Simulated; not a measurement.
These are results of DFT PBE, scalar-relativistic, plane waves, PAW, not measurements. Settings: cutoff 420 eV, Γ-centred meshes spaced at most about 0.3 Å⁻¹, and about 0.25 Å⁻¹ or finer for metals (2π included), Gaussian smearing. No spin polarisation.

These are static total energies at zero pressure.

Compare these two cells of Ge2Mo, each relaxed at this level.

A.

```
Ge Mo
1.0
     6.40106    0.00000    0.00000
     0.00000    3.47740    0.00000
     0.00000    0.00000    8.63812
Ge Mo
8 4
Direct
  0.86401 0.25000 0.04092
  0.63599 0.75000 0.54092
  0.36401 0.25000 0.45908
  0.13599 0.75000 0.95908
  0.93876 0.25000 0.63275
  0.56124 0.75000 0.13275
  0.43876 0.25000 0.86725
  0.06124 0.75000 0.36725
  0.24943 0.25000 0.17109
  0.25057 0.75000 0.67109
  0.74943 0.25000 0.32891
  0.75057 0.75000 0.82891
```

B.

```
Ge Mo
1.0
    -1.66831    1.66831    4.14360
     1.66831   -1.66831    4.14360
     1.66831    1.66831   -4.14360
Ge Mo
2 1
Direct
  0.66168 0.66168 0.00000
  0.33831 0.33831 0.00000
  0.00000 0.00000 0.00000
```

**Question.** Which is lower in energy, and by how much?

**Answer.** A is lower, by 21 meV/atom. A has space group Pnma (No. 62), 16.0 Å³/atom and no gap on its mesh; B has the MoSi2 (C11b) type, space group I4/mmm (No. 139), 15.4 Å³/atom and no gap. Counting Ge atoms around Mo (those within 1.25 times the shortest such distance or 1.15 times the sum of covalent radii), A has Mo 9 and B has Mo 10. A holds Ge–Ge chains (shortest 2.56 Å); in B the shortest Ge–Ge distance is 2.68 Å, near bonding range too. The lower one is the more open, so pressure narrows the difference. In A, around Ge on its first site lie 2 Ge at 2.56 Å, 4 Mo at 2.59–2.71 Å, 2 Ge at 2.72 Å and 1 Ge at 3.11 Å; Ge on its second site is surrounded by 4 Mo at 2.67–2.71 Å, 2 Ge at 2.72 Å, 1 Mo at 2.89 Å and 3 Ge at 2.98–3.11 Å; Mo has 8 Ge at 2.59–2.71 Å and 1 Ge at 2.89 Å. In B, around Ge lie 5 Ge at 2.68–2.78 Å, 5 Mo at 2.71–2.80 Å and 4 Ge at 3.34 Å; Mo is surrounded by 10 Ge at 2.71–2.80 Å and 4 Mo at 3.34 Å. Origin: A, reached from a cell as deposited in COD, among other starts; B, reached from a Materials Project cell.

For metals, differences of a few meV/atom aren't resolved.
